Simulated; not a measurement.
Runs of the program on CSO. The structure is trigonal, space group R3m (No. 160). The conventional cell has a = 6.588 Å, b = 6.588 Å, c = 6.071 Å, α = 90.00°, β = 90.00°, γ = 120.00°. S (site symmetry 3m) is surrounded by 1 C at 1.56 Å. Around O (site symmetry 3m) lie 1 C at 1.18 Å. C (site symmetry 3m) has 1 O at 1.18 Å as nearest neighbours. The cell comes from a database or a generator and needn't be the stable form of this composition.

```csv
task,level,potentials or basis,spin,cell,k mesh,cutoff (eV),smearing,other keys,gap on the mesh (eV),pressure (GPa),largest force (eV/Å)
single point,HISS,built-in PAW,off,"atoms moved at random, drawn with an rms of 0.1 Å",4 × 4 × 4,420,fixed,-,5.75,-13.9,11.03
phonons,BPBE,JTH PAW,off,volume scaled by 0.96,5 × 5 × 5,1380,fixed,-,(a),-,-
electrostatic potential,r2SCAN+D3(BJ)-ATM,built-in PAW,"SOC, no magnetisation",as given,7 × 7 × 7,500,methfessel-paxton 0.1 eV,hamiltonian.pseudopotentials = kind paw_fr; …,5.37,-2.0,1.59
projected density of states,BPBE+D4,JTH PAW,off,as given,7 × 7 × 7,1380,cold 0.1 eV,-,4.96,-1.0,0.63
single point,PBE0+D3(BJ),SPMS NC,off,volume scaled by 1.04,4 × 4 × 4,1034,fixed,-,6.94,-4.8,(b)
single point,HF,JTH PAW,off,as given,4 × 4 × 4,1380,methfessel-paxton 0.01 eV,"kpoints.mp_grid.shift = [0.5, 0.5, 0.5]; …",13.17,-4.3,5.10
```

Problem. Fill in the values left out.

Solution. (a) 5.10; (b) 3.65.

Caveats: the thresholds are loose for stress (some runs); odd divisions of the mesh miss points on the zone boundary, where band edges often lie, so the gap on the mesh can be too wide (some runs); the PAW data sets come from PBE, with cores solved anew for the run's functional, which leaves a small shift of forces and pressure (some runs); forces of over 1 eV/Å show positions far from the minimum, so gaps and moduli don't describe the material at rest (some runs); some modes are imaginary (some runs); the dispersion damping was fitted for another functional or another form of the correction (some runs); the potentials were made for another functional, which shifts forces and pressure (some runs).

A k mesh can miss the band edges.

Runs at the PBE level aren't shown here.

Time and hardware: 6 timed runs behind this needed 25 s to 3.5 min of wall time each (median 60 s), on 2 threads of AMD EPYC 7R43 (Zen 3) or AMD EPYC 9R45 (Zen 5). For example: PBE0+D3(BJ) single point (3 atoms), 55 s; HISS single point (3 atoms), 66 s; BPBE phonon run, 2 min; HF single point (3 atoms), 3.5 min. Launch command: `dft run input.yaml --threads 2 --pin off --max-ram 5120MiB --backend cpu --events-out ev --progress --plain --runs-dir out`. The times give a sense of scale, and aren't a controlled comparison. The hosts were shared with other jobs. The program was a development build.
